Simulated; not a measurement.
## Si: the effect of functional

Crystal: Si.

```xyz
2
Lattice="-2.3393 2.3393 1.3113 2.3393 -2.3393 1.3113 2.3393 2.3393 -1.3113" Properties=species:S:1:pos:R:3 pbc="T T T"
Si    0.0000    0.0000    1.3113
Si    2.3393    0.0000    0.6557
```

This isn't the form of Si at room conditions, which is diamond.

The cell isn't the ideal one: volume scaled by 0.96.

Alike in all runs:

| Quantity | Value |
| --- | --- |
| Program | unnamed code |
| Task | single point |
| Potentials or basis | all-electron LAPW, scalar-relativistic |
| Basis error allowed | 0.001 eV/atom |
| k mesh | 11 × 11 × 11 |
| Occupations | fermi-dirac, width 0.05 eV |
| Spin | no spin polarisation |

| functional | cutoff | pressure (GPa) |
| --- | --- | --- |
| LDA | 199 eV (chosen from the basis error) | ? |
| PBEsol | 198 eV (chosen from the basis error) | 6.0 |
| r2SCAN | 198 eV (chosen from the basis error) | 7.9 |

Question: What does the run with functional LDA give?

Answer: Pressure 4.2 GPa.

Wall-clock times with 2 atoms in the input: LDA single point, 7 s; PBEsol single point, 7.3 s; r2SCAN single point, 8.9 s. They ran on one thread of AMD EPYC 7R43 (Zen 3). This isn't a like-for-like benchmark. The hosts were shared with other jobs. The program was a development build.
